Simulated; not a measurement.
# CuO: projected density of states with RPBE

Crystal: CuO.

```
CELL_PARAMETERS angstrom
4.16094 0.00000 0.00000
0.00000 4.16094 0.00000
0.00000 0.00000 3.88764
ATOMIC_POSITIONS crystal
Cu 0.50000 0.00000 0.50000
Cu 0.00000 0.50000 0.50000
Cu 0.00000 0.00000 0.00000
O 0.00000 0.00000 0.50000
O 0.50000 0.00000 0.00000
O 0.00000 0.50000 0.00000
```

Measurements of this composition are mostly on another form, of space group No. 15.

```
Program             : unnamed code
Task                : projected density of states
Functional          : RPBE
Potentials or basis : built-in PAW
Cutoff              : 420 eV (not typed: the program's choice for these potentials)
k mesh              : 7 × 7 × 7
Occupations         : fermi-dirac, width 0.05 eV
Spin                : no spin polarisation
```

| Quantity | Value |
| --- | --- |
| Pressure | 6.7 GPa |
| Band gap on the k mesh | none (metal or under the smearing width) |
| Density of states at the Fermi level | 3.82 states/eV per cell |

Stress tensor (GPa, compression positive):
```
6.38 0.00 0.00
0.00 6.38 0.00
0.00 0.00 7.27
```

Levels at points of the mesh, in eV from the Fermi level:
| k point | band 36 | band 37 | band 38 | band 39 | band 40 | band 41 |
| --- | --- | --- | --- | --- | --- | --- |
| (0.00, 0.00, 0.00) | -1.48 | -1.48 | -1.46 | -1.37 | 1.34 | 6.15 |

States per cell in windows of 1 eV (zero at the Fermi level; states under -8 eV left out):
| from (eV) | total | Cu 3d | O 2p | Cu 4s | O 2s | Cu 3p |
| --- | --- | --- | --- | --- | --- | --- |
| -8.0 | 1.31 | 0.27 | 0.85 | 0.18 | 0.01 | 0.00 |
| -7.0 | 3.28 | 0.63 | 2.29 | 0.30 | 0.03 | 0.01 |
| -6.0 | 4.48 | 1.45 | 2.84 | 0.11 | 0.02 | 0.01 |
| -5.0 | 4.72 | 2.07 | 2.55 | 0.04 | 0.02 | 0.00 |
| -4.0 | 2.61 | 1.47 | 1.09 | 0.02 | 0.01 | 0.00 |
| -3.0 | 11.64 | 10.33 | 1.07 | 0.18 | 0.04 | 0.00 |
| -2.0 | 11.04 | 8.86 | 1.77 | 0.21 | 0.11 | 0.00 |
| -1.0 | 6.07 | 3.05 | 2.71 | 0.10 | 0.12 | 0.00 |
| 0.0 | 2.57 | 1.25 | 1.23 | 0.03 | 0.02 | 0.00 |
| 1.0 | 0.33 | 0.13 | 0.14 | 0.03 | 0.01 | 0.00 |
| 2.0 | 0.37 | 0.02 | 0.05 | 0.15 | 0.04 | 0.00 |
| 3.0 | 1.12 | 0.05 | 0.18 | 0.42 | 0.07 | 0.00 |
| 4.0 | 0.62 | 0.04 | 0.13 | 0.29 | 0.03 | 0.00 |
| 5.0 | 0.71 | 0.01 | 0.09 | 0.37 | 0.05 | 0.00 |
| 6.0 | 1.41 | 0.02 | 0.17 | 0.71 | 0.06 | 0.00 |
| 7.0 | 1.84 | 0.01 | 0.15 | 0.76 | 0.04 | 0.00 |

It took 13 s on 2 threads of Arm Neoverse V2 (shared host), peak memory 0.49 GiB.

Caveat: the pressure holds a Pulay correction of +0.6 GPa for the finite cutoff; an odd number of electrons without spin polarisation forces a metal; a magnetic or distorted state may lie lower; the run has no spin polarisation; semilocal functionals often make such compounds metallic where correlation or magnetic order opens a gap, which also shifts bond lengths; the PAW data sets come from PBE, with cores solved anew for the run's functional, which leaves a small shift of forces and pressure. With open d or f shells a metallic result of RPBE can be an artefact of self-interaction; +U or a hybrid may open a gap.
